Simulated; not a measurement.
Runs of the program on MgNi3C. It takes space group Pm-3m (No. 221, cubic). Conventional cell: a = 3.809 Å, b = 3.809 Å, c = 3.809 Å, α = 90.00°, β = 90.00°, γ = 90.00°. Ni (site symmetry 4/mmm) has 2 C at 1.90 Å as nearest neighbours. Around Mg (site symmetry m-3m) lie 12 Ni at 2.69 Å. Around C (site symmetry m-3m) lie 6 Ni at 1.90 Å.

```csv
task,level,spin,U,cell,smearing,points for each segment of the path,hubbard projectors,double counting,gap on the mesh (eV),pressure (GPa),moment (μB),relaxed volume (Å³/atom)
electric field gradients,LDA,"collinear, antiferromagnetic start",-,as given,gaussian 0.05 eV,-,-,-,none,-11.2,0.00,-
band structure,LDA,"collinear, ferromagnetic start",-,as given,fermi-dirac 0.05 eV,14,-,-,none,-11.1,0.00,-
relaxation of cell and atoms,PBEsol,"collinear, ferromagnetic start",-,relaxed,fermi-dirac 0.05 eV,-,-,-,none,0.0,0.00,10.74
relaxation of cell and atoms,PBEsol+U,"collinear, ferromagnetic start",Ni d U = 3 eV,relaxed,fermi-dirac 0.05 eV,-,ortho-atomic (the default),fll (the default),none,0.0,0.00,10.70
relaxation of cell and atoms,PBEsol+U,"collinear, ferromagnetic start",Ni d U = 2 eV,relaxed,fermi-dirac 0.05 eV,-,ortho-atomic (the default),fll (the default),none,0.0,0.00,(a)
relaxation of cell and atoms,PBEsol+U,"collinear, ferromagnetic start",Ni d U = 6 eV,relaxed,fermi-dirac 0.05 eV,-,ortho-atomic (the default),fll (the default),none,0.0,0.00,10.70
relaxation of cell and atoms,LDA,"collinear, ferromagnetic start",-,relaxed,fermi-dirac 0.05 eV,-,-,-,none,0.0,0.00,(b)
relaxation of cell and atoms,PBEsol+D3(BJ),"collinear, ferromagnetic start",-,relaxed,fermi-dirac 0.05 eV,-,-,-,-,0.0,0.00,10.45
```

Alike in all rows: potentials or basis built-in PAW; k mesh 7 × 7 × 7; cutoff (eV) 420.

Task: Estimate the missing entries.

Result: (a) 10.71; (b) 10.40.

Caveats: the PAW data sets come from PBE, with cores solved anew for the run's functional, which leaves a small shift of forces and pressure; the plane-wave basis is chosen anew once the cell has moved, so the energies of steps on either side of that aren't comparable (some runs); the magnetic or orbital state may not be the lowest (some runs); the U is typed as a test and isn't derived for this compound (some runs).

A k mesh can miss the band edges.

A gap of «none» marks a metal or a gap under the smearing width.

Not every run made on this cell is shown here.

Time and hardware: 8 timed runs behind this (inputs of 5 atoms) took 9.8 to 67 s of wall time each (median 23 s), on 2 threads of various AMD EPYC, Arm Neoverse and Intel Xeon processors. Of these: LDA band structure, 9.8 s; PBEsol+D3(BJ) cell relaxation, 15 s; PBEsol cell relaxation, 19 s; LDA cell relaxation, 20 s; PBEsol+U cell relaxation (3 runs), 27 to 67 s each. Launch command: `dft run input.yaml --threads 2 --pin off --max-ram 5632MiB --backend cpu --events-out ev --progress --plain --runs-dir out`. The times give a sense of scale, and aren't a controlled comparison. The hosts were shared, so the times are rough. The program was a development build.
